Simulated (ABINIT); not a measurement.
Runs of ABINIT 10.8.3 (patched build) on YN. Symmetry: F-43m, No. 216, cubic system. The conventional cell has a = 5.296 Å, b = 5.296 Å, c = 5.296 Å, α = 90.00°, β = 90.00°, γ = 90.00°. Y (site symmetry -43m) has 4 N at 2.29 Å as nearest neighbours. Around N (site symmetry -43m) lie 4 Y at 2.29 Å. The cell comes from a database or a generator and needn't be the stable form of this composition.

```csv
task,level,potentials or basis,cell,cutoff (eV),fine-grid cutoff,gap on the mesh (eV),pressure (GPa)
band structure,PBEsol,JTH PAW PBE v2.0,as given,707,1306.15 eV,(a),-4.5
single point,PBE,JTH PAW PBE v2.0,as given,707,1306.15 eV,2.10,-1.1
band structure,TB-mBJ,JTH PAW LDA v2.0,as given,844,1442.2 eV,3.53,-
single point,PBE,JTH PAW PBE v2.0,"atoms moved at random, drawn with an rms of 0.05 Å",707,1306.15 eV,2.10,-1.1
band structure,LDA,JTH PAW LDA v2.0,as given,707,1306.15 eV,2.01,(b)
```

Alike in all rows: no spin polarisation; k mesh 9 × 9 × 9; smearing fermi-dirac 0.05 eV.

**Question.** Fill in the values left out.

**Answer.** (a) 2.00; (b) -7.2.

Caveats: the PAW data sets were made with another functional, which shifts forces and pressure a little (some runs); an odd mesh through Γ misses points on the zone boundary, where band edges often lie (some runs); the constant c of TB-mBJ comes from the pseudo density here, which moves gaps by up to 0.3 eV between sets of potentials (some runs).

A k mesh can miss the band edges, and the runs leave out spin-orbit coupling on Y.

Wall-clock times with 2 atoms in the input: LDA band structure, 31 s; PBEsol band structure, 34 s; PBE single point (2 runs), 13 s to 2 min each; TB-mBJ band structure, 4 min. They ran on one thread of AMD EPYC 9R45 (Zen 5). Launch command: `abinit run.abi > log 2>&1`. This isn't a like-for-like benchmark. The hosts were shared, so the times are rough.
